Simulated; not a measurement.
The system is MnS.

```
Mn S
1.0
     0.00000    2.47346    2.47346
     2.47346    0.00000    2.47346
     2.47346    2.47346    0.00000
Mn S
1 1
Direct
  0.00000 0.00000 0.00000
  0.75000 0.75000 0.75000
```

The cell is a database's computed one.

Base run:

* Program: an electronic-structure code
* Functional: LDA
* Potentials or basis: built-in PAW
* Cutoff: 420 eV (not typed: the program's choice for these potentials)
* k mesh: 9 × 9 × 9
* Occupations: fermi-dirac, width 0.05 eV
* Spin: collinear spin, ferromagnetic start
* Starting moments: [4.0, 0.0] μB

Its results: band gap on the k mesh none (metal or under the smearing width); pressure -7.0 GPa; net moment 0.14 μB per cell; site moments Mn +0.12; S -0.00 μB.

Question: The run is repeated on the same cell with these changes: functional from LDA to r2SCAN; cutoff from 420 eV (not typed: the program's choice for these potentials) to 500 eV (not typed: the program's choice for these potentials). What comes out?

Answer: Band gap on the k mesh none (metal or under the smearing width); pressure 33.4 GPa; net moment 3.69 μB per cell; site moments Mn +3.14; S +0.03 μB.

Caveats: semilocal functionals often make such compounds metallic where correlation or magnetic order opens a gap, which also shifts bond lengths; the PAW data sets come from PBE, with cores solved anew for the run's functional, which leaves a small shift of forces and pressure; the moment fell far below its start of 4 μB, so a state of higher moment may lie lower in energy (some runs); the starting moments weren't kept (some runs); the magnetic or orbital state may not be the lowest (some runs); the pressure on the cell as given is tens of GPa (some runs); a cell with one magnetic atom can't hold antiferromagnetic order, which such compounds often take (some runs).

Wall-clock times with 2 atoms in the input: LDA band structure, 9.4 s on one thread of Intel Xeon at 2.3 GHz; r2SCAN band structure, 12 s on 2 threads of AMD EPYC 7R43 (Zen 3). Launch command of the longer: `dft run input.yaml --threads 2 --pin off --max-ram 5632MiB --backend cpu --events-out ev --progress --plain --runs-dir out`. Each time covers all that its run computed. The hosts were shared, so the times are rough. The program was a development build.
